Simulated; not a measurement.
NaSbTe2: energy from the work of forces and stress

```
CELL_PARAMETERS angstrom
4.45205 0.00000 0.00000
0.00000 4.45205 0.00000
0.00000 0.00000 6.19416
ATOMIC_POSITIONS crystal
Na 0.00000 0.00000 0.00000
Sb 0.50000 0.50000 0.50000
Te 0.00000 0.00000 0.50000
Te 0.50000 0.50000 0.00000
```

Theory: DFT PBE, scalar-relativistic, plane waves, PAW.

Cutoff 420 eV; k points 10×10×8 on the computed 4-atom cell (Γ-centred); Gaussian smearing, width 0.10 eV; no spin polarisation.

At the start the stress (GPa, compression positive, xx yy zz yz xz xy) is 0.20 0.20 -0.15 0.00 0.00 0.00 and all forces are under 0.005 eV/Å. Each variant moves atoms by u and then strains the cell by ε, so an atom ends at (r + u)(1 + ε); shears are tensor components, each standing twice in ε. The starting volume is 122.77 Å³.

Variant 1: strain (xx yy zz yz xz xy, %) 0.95 0.95 -5.05 0.00 0.00 0.00. There the stress is 0.12 0.12 5.58 0.00 0.00 0.00 GPa.

Variant 2: strain (xx yy zz yz xz xy, %) -3.45 -3.45 -0.45 0.00 0.00 0.00. There the stress is 4.66 4.66 1.42 0.00 0.00 0.00 GPa.

Variant 3: strain (xx yy zz yz xz xy, %) -0.68 -0.68 2.32 0.00 0.00 0.00. There the stress is 0.56 0.56 -1.81 0.00 0.00 0.00 GPa.

Variant 4: strain (xx yy zz yz xz xy, %) -4.76 -4.76 -1.76 0.00 0.00 0.00. There the stress is 7.22 7.22 3.45 0.00 0.00 0.00 GPa.

Estimate each change of free energy from forces and stresses by the trapezoid rule along the path (r + tu)(1 + tε), t from 0 to 1, and compare with the computed change.

The derivative of the energy along the path is −F·u(1 + tε) for the atoms and −V σ(1 + tε)⁻¹ : ε for the cell, with F, σ and V taken at t (σ positive in compression; 1 eV/Å³ = 160.2 GPa). Averaging t = 0 and t = 1 gives, in meV per atom:
| variant | work on atoms | work on cell | sum | computed |
| --- | --- | --- | --- | --- |
| 1 | 0.0 | 26.2 | 26.2 | 23.3 |
| 2 | 0.0 | 31.4 | 31.4 | 29.6 |
| 3 | 0.0 | 5.3 | 5.3 | 5.5 |
| 4 | 0.0 | 68.4 | 68.4 | 63.0 |

The rule is exact for a quadratic energy surface and overshoots a term ct³ by c/2, so the difference between the last two columns measures the net anharmonic part along the path (terms of opposite sign can cancel, and the finite basis adds a little): 3 to 13 % here.

Timing: 5 timed runs behind this (PBE single point; inputs of 4 atoms) took 25 to 34 s of wall time each (median 26 s), on one thread (processor not recorded). The program was a development build.
